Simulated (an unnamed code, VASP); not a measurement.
## GaAgS2: VASP beside the unnamed code

```xyz
8
Lattice="4.0664 -4.0671 0.0000 4.0664 4.0671 0.0000 -4.0592 0.0000 5.1972" Properties=species:S:1:pos:R:3 pbc="T T T"
Ag    1.9734    3.0669    2.6300
Ag    4.0030   -3.0669    0.0314
Ga    1.9626   -1.0146    2.6312
Ga    3.9923    1.0146    0.0326
S     5.8726    1.1819    1.3245
S     0.0916   -0.8669    3.9387
S     3.8430   -1.1819    3.9232
S     2.1212    0.8669    1.3400
```

The cell comes from a database or a generator and needn't be the stable form of this composition.

Alike in both runs: task single point; functional PBE; k mesh 5 × 5 × 5; occupations fermi-dirac, width 0.05 eV; no spin polarisation.

|  | VASP | unnamed code |
| --- | --- | --- |
| version | VASP 6.6.1 | unnamed code |
| potentials or method | VASP PAW PBE potentials, release 64 (Ag, Ga_d, S) | unnamed-code PAW |
| plane-wave cutoff (eV) | 520 | 420 |
| valence electrons in the cell | 72 | 88 |

The unnamed code gave:

* gap on the k mesh at the Fermi level (eV): 1.08
* least direct gap on the mesh (eV): 1.08
* pressure (GPa): 2.1
* largest component of the traceless stress (GPa): 0.14
* rms of the force components (eV/Å): 0.082

Question: Estimate VASP's values.

Answer: gap on the k mesh at the Fermi level (eV): 1.09; least direct gap on the mesh (eV): 1.09; pressure (GPa): 2.0; largest component of the traceless stress (GPa): 0.14; rms of the force components (eV/Å): 0.081.

Atom by atom the forces differ by 0.001 eV/Å (rms over components). The two sets of potentials don't hold the same shells in valence.

Caveats: odd divisions of the mesh miss points on the zone boundary, where band edges often lie, so the gap on the mesh can be too wide (unnamed code).

Cost of the runs:

|  | VASP | unnamed code |
| --- | --- | --- |
| wall time | not given | 18 s |
| run on | 1 core | 4 threads |
| processor | Intel Xeon Platinum 8488C (Sapphire Rapids) | AMD EPYC 7R43 (Zen 3) |
| launch command | `mpirun -np 1 vasp_std > vasp.out` | `dft run input.yaml --threads 4 --pin off --max-ram 10240MiB --backend cpu --events-out ev --progress --plain --runs-dir out` |

Each time is that of a single run on a shared host, so it is rough. A time includes anything else that the run computed. The unnamed code was a development build. These times show the scale of the cost.
